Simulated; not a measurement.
## Convergence notes, G0W0 on CaAlSiH (P3m1)

A 4-atom cell of CaAlSiH (P3m1) from a materials database, relaxed with r2SCAN; one-shot G0W0 without spin-orbit coupling. (Simulation; spin polarisation is off.)

```yaml
crystal:
  lattice:
    - [4.12785, 0.00000, 0.00000]
    - [-2.06392, 3.57482, 0.00000]
    - [0.00000, 0.00000, 4.72417]
  atoms:
    - { symbol: Ca, position: [0.00000, 0.00000, 0.99794] }
    - { symbol: Al, position: [0.66667, 0.33333, 0.45568] }
    - { symbol: Si, position: [0.33333, 0.66667, 0.56421] }
    - { symbol: H, position: [0.66667, 0.33333, 0.08887] }
```

Gaps are read over the mesh points alone. G0W0 here is at a finite number of bands, screening cutoff and k mesh, not at the basis limit.
```json
{"start": "r2SCAN", "potentials": "PAW", "frequency model": "contour deformation", "mesh": "6×6×4", "empty bands": "262", "screening cutoff (eV)": "140", "Kohn-Sham gap (eV)": "0.63", "G0W0 gap (eV)": "1.12", "rough cost": "17 core-minutes"}
{"start": "HSE06", "potentials": "PAW", "frequency model": "contour deformation", "mesh": "6×6×4", "empty bands": "262", "screening cutoff (eV)": "140", "Kohn-Sham gap (eV)": "0.88", "G0W0 gap (eV)": "1.21", "rough cost": "20 core-minutes"}
{"start": "LDA", "potentials": "PAW", "frequency model": "contour deformation", "mesh": "6×6×4", "empty bands": "262", "screening cutoff (eV)": "140", "Kohn-Sham gap (eV)": "0.29", "G0W0 gap (eV)": "0.94", "rough cost": "14 core-minutes"}
{"start": "PBE", "potentials": "PAW", "frequency model": "contour deformation", "mesh": "6×6×4", "empty bands": "262", "screening cutoff (eV)": "140", "Kohn-Sham gap (eV)": "0.40", "G0W0 gap (eV)": "0.97", "rough cost": "14 core-minutes"}
{"start": "r2SCAN", "potentials": "PAW", "frequency model": "Godby-Needs pole", "mesh": "6×6×4", "empty bands": "262", "screening cutoff (eV)": "140", "Kohn-Sham gap (eV)": "0.63", "G0W0 gap (eV)": "1.10", "rough cost": "14 core-minutes"}
{"start": "r2SCAN", "potentials": "PAW", "frequency model": "contour deformation", "mesh": "6×6×4", "empty bands": "113", "screening cutoff (eV)": "80", "Kohn-Sham gap (eV)": "0.63", "G0W0 gap (eV)": "1.05", "rough cost": "3 core-minutes"}
```

The quasiparticle gap on this mesh is 1.12 eV (A to M), against 0.63 eV from r2SCAN: +0.49 eV. Renormalisation factors Z lie between 0.70 and 0.77.

Raising bands and cutoff together moves the gap by +0.07 eV (80 to 140 eV); the last step is still large, so the basis limit isn't reached. Starting from HSE06 (0.88 eV against r2SCAN's 0.63 eV) gives 1.21 eV, +0.09 eV from G0W0@r2SCAN at the same screening cutoff. Starting from LDA (0.29 eV against r2SCAN's 0.63 eV) gives 0.94 eV, -0.18 eV from G0W0@r2SCAN at the same screening cutoff. Starting from PBE (0.40 eV against r2SCAN's 0.63 eV) gives 0.97 eV, -0.15 eV from G0W0@r2SCAN at the same screening cutoff. The Godby-Needs plasmon pole differs from contour deformation by -0.02 eV. r2SCAN runs take a wave cutoff of 500 eV.

Hardware used for the timed runs behind this: 2 threads of Arm Neoverse V1. The hosts were shared, and the program was a development build.
